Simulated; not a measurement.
Predict the output of the script below (the Python package of the program (0.2.0)).

`tepd_ase_relax.py`
```python
"""ASE drives the relaxation of TePd."""

import warnings

import dft as az
from ase import Atoms
from ase.calculators.calculator import Calculator, all_changes
from ase.optimize import BFGS
import numpy as np

KMESH = (3, 3, 2)
OCCUPATIONS = "fermi_dirac"
SMEARING_WIDTH = 0.02
MAX_SCF = 60


class PlaneWaves(Calculator):
    implemented_properties = ["energy", "free_energy", "forces"]

    def calculate(self, atoms=None, properties=("energy",), system_changes=all_changes):
        super().calculate(atoms, properties, system_changes)
        bare = self.atoms.copy()
        bare.set_constraint()
        bare.set_momenta(None)
        job = (
            az.Crystal.from_ase(bare).calculation()
            .functional(az.Functional.PBESOL)
            .kpoints(*KMESH)
            .occupations(OCCUPATIONS, width=SMEARING_WIDTH)
            .scf(max_iterations=MAX_SCF)
            .forces()
        )
        report = job.run(threads=1, pin="off").report
        self.results["free_energy"] = report["lagrangian_ev"]
        self.results["energy"] = report.get("lagrangian_sigma0_ev", report["lagrangian_ev"])
        self.results["forces"] = np.array(report["forces_ev_ang"])

warnings.simplefilter("ignore")
atoms = Atoms(
    ["Te", "Te", "Pd", "Pd"],
    cell=[[4.1521, 0.0, 0.0], [-2.07605, 3.595824, 0.0], [0.0, 0.0, 5.6719]],
    scaled_positions=[
        [1 / 3, 2 / 3, 0.25],
        [2 / 3, 1 / 3, 0.75],
        [0.0, 0.0, 0.0],
        [0.0, 0.0, 0.5],
    ],
    pbc=True,
)
atoms.rattle(0.1, seed=73)
atoms.calc = PlaneWaves()
before = atoms.get_potential_energy(), atoms.get_volume()
optimiser = BFGS(atoms, logfile=None)


def tell():
    fmax = np.linalg.norm(atoms.get_forces(), axis=1).max()
    print(f"step {optimiser.nsteps:2d}  E = {atoms.get_potential_energy():.5f} eV  fmax = {fmax:.4f}  V = {atoms.get_volume():.3f} A^3")


optimiser.attach(tell)
met = optimiser.run(fmax=0.03, steps=20)
print("threshold met:", bool(met), " energy gained:", round(before[0] - atoms.get_potential_energy(), 5), "eV")
print("cell lengths and angles:", np.round(atoms.cell.cellpar(), 3))
print(np.round(atoms.get_scaled_positions(), 4))
```

Running `python tepd_ase_relax.py` prints:
```text
step  0  E = -27617.33473 eV  fmax = 1.1370  V = 84.683 A^3
step  1  E = -27617.36490 eV  fmax = 0.9648  V = 84.683 A^3
step  2  E = -27617.46175 eV  fmax = 0.4059  V = 84.683 A^3
step  3  E = -27617.47258 eV  fmax = 0.3774  V = 84.683 A^3
step  4  E = -27617.48118 eV  fmax = 0.3730  V = 84.683 A^3
step  5  E = -27617.49484 eV  fmax = 0.3798  V = 84.683 A^3
step  6  E = -27617.51106 eV  fmax = 0.3623  V = 84.683 A^3
step  7  E = -27617.52885 eV  fmax = 0.2660  V = 84.683 A^3
step  8  E = -27617.53339 eV  fmax = 0.2553  V = 84.683 A^3
step  9  E = -27617.53582 eV  fmax = 0.2408  V = 84.683 A^3
step 10  E = -27617.54094 eV  fmax = 0.2026  V = 84.683 A^3
step 11  E = -27617.54496 eV  fmax = 0.1508  V = 84.683 A^3
step 12  E = -27617.54796 eV  fmax = 0.1122  V = 84.683 A^3
step 13  E = -27617.54966 eV  fmax = 0.1361  V = 84.683 A^3
step 14  E = -27617.55187 eV  fmax = 0.1737  V = 84.683 A^3
step 15  E = -27617.55403 eV  fmax = 0.2045  V = 84.683 A^3
step 16  E = -27617.55636 eV  fmax = 0.1573  V = 84.683 A^3
step 17  E = -27617.55875 eV  fmax = 0.0404  V = 84.683 A^3
step 18  E = -27617.55882 eV  fmax = 0.0379  V = 84.683 A^3
step 19  E = -27617.55893 eV  fmax = 0.0329  V = 84.683 A^3
step 20  E = -27617.55901 eV  fmax = 0.0282  V = 84.683 A^3
threshold met: True  energy gained: 0.22428 eV
cell lengths and angles: [  4.152   4.152   5.672  90.     90.    120.   ]
[[0.3495 0.6765 0.2697]
 [0.6846 0.3415 0.7313]
 [0.0154 0.9974 0.    ]
 [0.0166 0.0047 0.5002]]
```

Notes:
- The settings weren't tested for convergence.
- For a metal this mesh is far too coarse, so the numbers only illustrate the procedure.
- The structure is a deposited one; some such entries were measured under pressure or heat, so a shift against it needn't be the functional's error alone.
- It ran for 69 s on 1 thread of Arm Neoverse V2 (shared host), peak memory 0.44 GiB.
